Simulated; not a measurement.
Runs of the program on Fe. The typed cell holds 2 atoms: a = 2.415 Å, b = 2.647 Å, c = 4.273 Å, α = 89.96°, β = 89.90°, γ = 63.01°. This isn't the form of Fe at room conditions, which is bcc.

| task | level | cell | k mesh | cutoff (eV) | q mesh | points for each segment of the path | gap on the mesh (eV) | pressure (GPa) | moment (μB) | relaxed volume (Å³/atom) |
| --- | --- | --- | --- | --- | --- | --- | --- | --- | --- | --- |
| single point | PBEsol | as given | 12 × 11 × 6 | 420 | - | - | none | -11.9 | (a) | - |
| relaxation of cell and atoms | PBEsol+D4 | relaxed | 12 × 11 × 6 | 420 | - | - | none | 0.0 | 4.16 | (b) |
| phonons | PBEsol | as given | 10 × 10 × 6 | 420 | 2 × 2 × 2 | 8 | none | - | 5.06 | - |
| relaxation of cell and atoms | PBEsol | relaxed | 12 × 11 × 6 | 420 | - | - | none | 0.0 | 4.21 | 10.84 |

Alike in all rows: potentials or basis built-in PAW; spin collinear, ferromagnetic start; smearing fermi-dirac 0.05 eV.

Fill in the values left out.

(a) 5.00; (b) 10.69.

Caveats: the PAW data sets come from PBE, with cores solved anew for the run's functional, which leaves a small shift of forces and pressure; the plane-wave basis is chosen anew once the cell has moved, so the energies of steps on either side of that aren't comparable (some runs); pairwise dispersion overbinds metals, which lowers pressure and volume (some runs); some modes are imaginary (some runs).

A k mesh can miss the band edges.

A gap of «none» marks a metal or a gap under the smearing width.

Not every run made on this cell is shown here.

Wall times: PBEsol single point (2 atoms), 20 s on one thread; PBEsol+D4 cell relaxation (2 atoms), 5.7 min on 2 threads; PBEsol cell relaxation (2 atoms), 7 min on 2 threads; PBEsol phonon run, 12 min on 2 threads. They ran on Intel Xeon at 2.3 GHz or Intel Xeon at 2.5 GHz (Skylake/Cascade Lake). Each time covers all that its run computed. The hosts were shared with other jobs. The program was a development build.
